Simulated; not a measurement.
PbF2 (Fluorocronite): the effect of functional

Crystal: PbF2 (Fluorocronite).

```
Pb F
1.0
     0.00000    2.98329    2.98329
     2.98329    0.00000    2.98329
     2.98329    2.98329    0.00000
Pb F
1 2
Direct
  0.00000 0.00000 0.00000
  0.75000 0.75000 0.75000
  0.25000 0.25000 0.25000
```

The cell isn't the ideal one: volume scaled by 1.02.

Alike in all runs:

```yaml
Program: an electronic-structure code
Task: single point
Potentials_or_basis: all-electron LAPW, scalar-relativistic
Cutoff: 237 eV (chosen from the basis error)
Basis_error_allowed: 0.002 eV/atom
k_mesh: 8 × 8 × 8
Occupations: fermi-dirac, width 0.05 eV
Spin: no spin polarisation
```

```tsv
functional	gap on the mesh (eV)	pressure (GPa)
LDA	?	?
PBEsol	4.31	-2.4
r2SCAN	4.94	-1.7
```

Q: What does the run with functional LDA give?

A: gap on the mesh 4.25 eV; pressure -5.7 GPa.

Caveats: spin-orbit coupling is left out, which as a rule narrows the gap of such compounds by several tenths of an eV.

A k mesh can miss the band edges.

Wall times with 3 atoms in the input: LDA single point, 3.5 s; PBEsol single point, 3.8 s; r2SCAN single point, 4.9 s. They ran on 2 threads of Intel Xeon Platinum 8488C (Sapphire Rapids). This isn't a like-for-like benchmark. The hosts were shared, so the times are rough. The program was a development build.
